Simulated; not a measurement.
Runs of the program on Sc. It takes space group I4/mmm (No. 139, tetragonal). Conventional cell: a = 3.834 Å, b = 3.834 Å, c = 3.435 Å, α = 90.00°, β = 90.00°, γ = 90.00°. Around Sc (site symmetry 4/mmm) lie 10 Sc at 3.21 to 3.44 Å. This isn't the form of Sc at room conditions, which is hcp.

| task | level | potentials or basis | spin | U | fixed moment (μB) | cell | cutoff (eV) | smearing | start of the occupations | double counting | hubbard projectors | scf algorithm | basis error allowed | other keys | gap on the mesh (eV) | pressure (GPa) | moment (μB) |
| --- | --- | --- | --- | --- | --- | --- | --- | --- | --- | --- | --- | --- | --- | --- | --- | --- | --- |
| projected density of states | r2SCAN+D4+U | all-electron LAPW, scalar-relativistic | off | Sc d U = 5 eV | - | cell strained at random at fixed volume | 188 | gaussian 0.1 eV | auto | fll | ortho-atomic | - | 0.0005 eV/atom | - | - | 7.3 | - |
| density of states | RPBE+D4 | all-electron PAW datasets made for the crystal | collinear, random start | - | - | cell strained at random at fixed volume | 220 | methfessel-paxton 0.1 eV | - | - | - | - | - | - | none | -1.6 | 0.00 |
| single point | PBEsol+D4 | all-electron LAPW, scalar-relativistic | collinear, ferromagnetic start | - | - | as given | 171 | tetrahedron | - | - | - | - | 0.001 eV/atom | - | none | (a) | 0.00 |
| band structure | revPBE-LDA | all-electron LAPW, point nuclei | off | - | - | cell strained at random | 179 | cold 0.01 eV | - | - | - | density_mixing | 0.001 eV/atom | scf.occupations.method = cold; scf.occupations.width = 0.01; … | none | 2.5 | - |
| relaxation of cell and atoms | PBEsol | all-electron LAPW, inner shells corrected to Dirac's equation | collinear, ferromagnetic start | - | 1.0 | relaxed | - | cold 0.025 eV | - | - | - | - | 0.001 eV/atom | - | - | 0.0 | - |
| atomic charges | LDA | all-electron LAPW, scalar-relativistic | off | - | - | as given | 172 | gaussian 0.025 eV | - | - | - | - | 0.001 eV/atom | - | none | -5.6 | - |
| projected density of states | rPW86-PBE | all-electron LAPW, scalar-relativistic | collinear, ferromagnetic start | - | - | cell strained at random at fixed volume | 177 | fermi-dirac 0.05 eV | - | - | - | - | 0.001 eV/atom | - | - | -0.5 | 0.00 |

Alike in all rows: k mesh 10 × 10 × 10.

Problem. Estimate the missing entries.

Solution. (a) -3.8.

Caveats: pairwise dispersion overbinds metals, which lowers pressure and volume (some runs); the starting moments weren't kept (some runs); U is the effective U less J, on atomic orbitals that reach past the spheres (some runs); U without spin polarisation on a metal has little footing (some runs); the U is typed as a test and isn't derived for this compound (some runs); the program warned that the printed levels may be off, so bands, gaps and densities of states are rough (some runs); with tetrahedron occupations forces and stress needn't match the slope of the energy (some runs).

A gap of «none» marks a metal or a gap under the smearing width.

Runs at the PBE level aren't shown here.

Timing: 7 timed runs behind this took 4.5 s to 1.9 min of wall time each (median 50 s), on one thread of Arm Neoverse V1. For example: revPBE-LDA band structure, 22 s; PBEsol+D4 single point, 35 s; PBEsol cell relaxation, 1.9 min. Launch command: `dft run input.yaml --threads 1 --pin off --max-ram 2560MiB --backend cpu --events-out ev --progress --plain --runs-dir out`. The times give a sense of scale, and aren't a controlled comparison. The hosts were shared with other jobs. The program was a development build.
